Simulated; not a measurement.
# LiMnAs (P4/nmm): equation of state

The task here is to estimate one member of a computed series from the others.

Computed with an electronic-structure code (DFT PBE, scalar-relativistic, plane waves, PAW, unless a step's input says otherwise).

## The system as given

Symmetry: P4/nmm, No. 129, tetragonal system. Conventional cell: a = 4.147 Å, b = 4.147 Å, c = 6.112 Å, α = 90.00°, β = 90.00°, γ = 90.00°. Li (site symmetry -4m2) is surrounded by 4 As at 2.63 Å and 4 Li at 2.93 Å. Mn (site symmetry -4m2) is surrounded by 4 As at 2.52 Å. As (site symmetry 4mm) has 4 Mn at 2.52 Å and 4 Li at 2.63 Å as nearest neighbours.

Coordinates:

```
CELL_PARAMETERS angstrom
4.14660 0.00000 0.00000
0.00000 4.14660 0.00000
0.00000 0.00000 12.22397
ATOMIC_POSITIONS crystal
Li 0.00000 0.00000 0.25000
Li 0.50000 0.50000 0.25000
Mn 0.00000 0.00000 0.00000
Mn 0.50000 0.50000 0.00000
As 0.00000 0.50000 0.38290
As 0.50000 0.00000 0.11710
Li 0.00000 0.00000 0.75000
Li 0.50000 0.50000 0.75000
Mn 0.00000 0.00000 0.50000
Mn 0.50000 0.50000 0.50000
As 0.00000 0.50000 0.88290
As 0.50000 0.00000 0.61710
```

An earlier run at PBE left this cell at 17.515 Å³/atom and 0.02 GPa (10×10×4 mesh). The large moments point both ways and cancel.

Volume factors to run: 0.980, 1.020, 0.960, 1.040.

Set-up of the first run:

input.yaml reads:

```yaml
crystal:
  lattice:
    - [4.1187745736, 0.0, 0.0]
    - [0.0, 4.1187745736, 0.0]
    - [0.0, 0.0, 12.1419234614]
  atoms:
    - { symbol: Li, position: [0.0, 0.0, 0.2499995258] }
    - { symbol: Li, position: [0.5, 0.5, 0.2500004742] }
    - { symbol: Mn, position: [0.0, 0.0, 0.0], spin: 3.9 }
    - { symbol: Mn, position: [0.5, 0.5, 0.0], spin: -3.9 }
    - { symbol: As, position: [0.0, 0.5, 0.3828963406] }
    - { symbol: As, position: [0.5, 0.0, 0.1171036594] }
    - { symbol: Li, position: [0.0, 0.0, 0.7500004742] }
    - { symbol: Li, position: [0.5, 0.5, 0.7499995258] }
    - { symbol: Mn, position: [0.0, 0.0, 0.5], spin: -3.9 }
    - { symbol: Mn, position: [0.5, 0.5, 0.5], spin: 3.9 }
    - { symbol: As, position: [0.0, 0.5, 0.8828963406] }
    - { symbol: As, position: [0.5, 0.0, 0.6171036594] }
basis:
  ecutwfc: 420
  ecutrho_ratio: 4
kpoints:
  mp_grid: { grid: [10, 10, 4] }
hamiltonian:
  xc: pbe
scf:
  occupations: { method: gaussian, width: 0.05 }
output:
  forces: true
  stress: true
  eigenvalues: true
  populations: true
magnetization:
  spin_polarized: true
relax:
  f_tol: 0.01
  max_steps: 40
  cell: { stress_tol: 0.1, fix: [volume] }
```

On the command line:

```
$ dft run input.yaml --threads 4 --pin off --max-ram 10240MiB --backend cpu --events-out ev --progress --plain --runs-dir out
```

Steps of the session up to this table: Scaling the volume by 0.980; Volume × 1.020; Volume × 0.960; Volume × 1.040.

One table of the session follows, with a row left open; its other results are not shown here.

It belongs to the step «Energy and pressure against volume». 

| volume (Å³/atom) | energy (meV/atom) | pressure (GPa) | gap (eV) | moment of atom 3 (μB) |
| --- | --- | --- | --- | --- |
| 16.815 | 4.51 | 2.11 | 0.18 | 3.45 |
| 17.165 | ? | ? | ? | ? |
| 17.515 | 0.00 | 0.02 | 0.26 | 3.54 |
| 17.866 | 0.96 | -0.89 | 0.30 | 3.59 |
| 18.216 | 3.79 | -1.71 | 0.33 | 3.63 |

**Question.** Estimate the row for volume (Å³/atom) = 17.165.

Worked estimate for «energy (meV/atom)». A straight line through the neighbours (16.815, 4.51) and (17.515, 0.00) gives 4.51 + (0.00 − 4.51) × (17.165 − 16.815) / (17.515 − 16.815) = 2.26; a parabola fitted to 3 rows on both sides gives 1.19.

The run gave: energy (meV/atom): 1.11; pressure (GPa): 1.01; gap (eV): 0.22; moment of atom 3 (μB): 3.50. In «energy (meV/atom)» the line misses by +1.15 and the parabola by +0.08.

To keep in mind: Warnings in the runs' records: anti translation declined, stability check not made.

Cost: 5 of the runs behind this (inputs of 12 atoms) took 5.4 to 7.6 min of wall time each (median 7.1 min), on 4 threads of AMD EPYC (Zen 3). The hosts were shared with other jobs. The program was a development build.
